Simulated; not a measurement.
# VAu4: the effect of Hubbard term

The system is VAu4.

```
Au V
1.0
    -3.24553    3.24553    2.01503
     3.24553   -3.24553    2.01503
     3.24553    3.24553   -2.01503
Au V
4 1
Direct
  0.20474 0.60342 0.80816
  0.79526 0.39658 0.19184
  0.60342 0.79526 0.39867
  0.39658 0.20474 0.60133
  0.00000 0.00000 0.00000
```

The cell is a database's computed one.

Alike in all runs:

```yaml
Program: an electronic-structure code
Task: single point
Functional: PBE
Potentials_or_basis: built-in PAW
Cutoff: "420 eV (not typed: the program's choice for these potentials)"
k_mesh: 6 × 6 × 6
Occupations: fermi-dirac, width 0.05 eV
Spin: collinear spin, ferromagnetic start
Starting_moments: "[0.0, 0.0, 0.0, 0.0, 2.0] μB"
Hubbard_projectors: ortho-atomic (the default)
Double_counting: fll (the default)
```

```tsv
Hubbard term	pressure (GPa)	moment (μB)	largest force (eV/Å)
none	?	?	?
Au d U = 2 eV, V d U = 2 eV	8.1	2.79	0.22
Au d U = 3 eV, V d U = 3 eV	10.6	2.94	0.27
Au d U = 4 eV, V d U = 4 eV	12.7	2.99	0.31
```

Q: What does the run with Hubbard term none give?

A: Pressure 1.6 GPa; moment 1.85 μB; largest force 0.08 eV/Å.

Worked out: A straight line through the other rows of the pressure, of slope 2.3 GPa per eV, extrapolates to 3.6 GPa, against the run's 1.6. A straight line through the other rows of the moment, of slope 0.1 μB per eV, extrapolates to 2.61 μB, against the run's 1.85. A straight line through the other rows of the largest force, of slope 0.045 eV/Å per eV, extrapolates to 0.13 eV/Å, against the run's 0.08.

Caveats: the magnetic or orbital state may not be the lowest (some runs); the U is typed as a test and isn't derived for this compound (some runs).

Cost: one of the runs behind this, the PBE single point (5 atoms in its input), took 20 s of wall time on 2 threads of Arm Neoverse V1, with a peak memory of 0.55 GiB. The command was `dft run input.yaml --threads 2 --pin off --max-ram 5632MiB --backend cpu --events-out ev --progress --plain --runs-dir out`. The host was shared, so the time is rough. The program was a development build.
